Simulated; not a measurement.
# Fe2As (P4/nmm): equation of state

An exercise on one series of results from a longer session: the logs are not shown, and one member is left open.

Computed with an electronic-structure code (DFT PBE, scalar-relativistic, plane waves, PAW, unless a step's input says otherwise).

## The structure to begin with

The structure is tetragonal, space group P4/nmm (No. 129). Conventional cell: a = 3.675 Å, b = 3.675 Å, c = 5.768 Å, α = 90.00°, β = 90.00°, γ = 90.00°. Fe (site symmetry -4m2) is surrounded by 4 As at 2.39 Å and 8 Fe at 2.58 to 2.60 Å. Around Fe (site symmetry 4mm) lie 5 As at 2.43 to 2.61 Å and 4 Fe at 2.58 Å. As (site symmetry 4mm) has 9 Fe at 2.39 to 2.61 Å as nearest neighbours.

Structure file:

```cif
data_structure
_symmetry_space_group_name_H-M 'P4/nmm:1'
_symmetry_Int_Tables_number 129
_cell_length_a 3.6751
_cell_length_b 3.6751
_cell_length_c 5.7679
_cell_angle_alpha 90.000
_cell_angle_beta 90.000
_cell_angle_gamma 90.000
_cell_volume 77.90
loop_
_atom_site_label
_atom_site_type_symbol
_atom_site_symmetry_multiplicity
_atom_site_Wyckoff_symbol
_atom_site_fract_x
_atom_site_fract_y
_atom_site_fract_z
_atom_site_occupancy
Fe1 Fe 2 a 0.00000 0.00000 0.00000 1
Fe2 Fe 2 c 0.00000 0.50000 0.31440 1
As1 As 2 c 0.00000 0.50000 0.73526 1
```

An earlier run at PBE left this cell at 12.984 Å³/atom and 0.01 GPa (12×12×8 mesh).

Volume factors to run: 0.980, 1.020, 0.960, 1.040.

The first run:

Input file input.yaml:

```yaml
crystal:
  lattice:
    - [3.6504530141, 0.0, 0.0]
    - [0.0, 3.6504530141, 0.0]
    - [0.0, 0.0, 5.7292169888]
  atoms:
    - { symbol: Fe, position: [0.0, 0.0, 0.0], spin: 0.91 }
    - { symbol: Fe, position: [0.5, 0.5, 0.0], spin: 0.91 }
    - { symbol: Fe, position: [0.0, 0.5, 0.3144009646], spin: 2.74 }
    - { symbol: Fe, position: [0.5, 0.0, 0.6855990354], spin: 2.74 }
    - { symbol: As, position: [0.0, 0.5, 0.7352609839] }
    - { symbol: As, position: [0.5, 0.0, 0.2647390161] }
basis:
  ecutwfc: 420
  ecutrho_ratio: 4
kpoints:
  mp_grid: { grid: [12, 12, 8] }
hamiltonian:
  xc: pbe
scf:
  occupations: { method: gaussian, width: 0.05 }
output:
  forces: true
  stress: true
  eigenvalues: true
  populations: true
magnetization:
  spin_polarized: true
relax:
  f_tol: 0.01
  max_steps: 40
  cell: { stress_tol: 0.1, fix: [volume] }
```

On the command line:

```
$ dft run input.yaml --threads 4 --pin off --max-ram 10240MiB --backend cpu --events-out ev --progress --plain --runs-dir out
```

Among the steps run: At 0.980 of the relaxed volume; Scaling the volume by 1.020; Scaling the volume by 0.960; Volume × 1.040.

One of the session's tables, all rows but one given; the rest of the session is left out.

It belongs to the step «The fit». 

| volume (Å³/atom) | energy (meV/atom) | pressure (GPa) | moment of atom 3 (μB) |
| --- | --- | --- | --- |
| 12.465 | 8.95 | 5.17 | 2.25 |
| 12.724 | ? | ? | ? |
| 12.984 | 0.00 | 0.01 | 2.49 |
| 13.244 | 2.13 | -2.56 | 2.56 |
| 13.503 | 8.17 | -4.85 | 2.62 |

Q: Estimate the row for volume (Å³/atom) = 12.724 from the others.

Worked estimate for «energy (meV/atom)». A straight line through the neighbours (12.465, 8.95) and (12.984, 0.00) gives 8.95 + (0.00 − 8.95) × (12.724 − 12.465) / (12.984 − 12.465) = 4.48; a parabola fitted to 3 rows on both sides gives 2.28.

As computed: energy (meV/atom): 2.40; pressure (GPa): 2.87; moment of atom 3 (μB): 2.41. In «energy (meV/atom)» the line misses by +2.08 and the parabola by -0.12.

To keep in mind: Warnings in the runs' records: stability check not made.

Time and hardware: 5 of the runs behind this (inputs of 6 atoms) needed 1.9 to 3.4 min of wall time each (median 2.5 min), on 4 threads of Arm Neoverse V1. The hosts were shared with other jobs. The program was a development build.
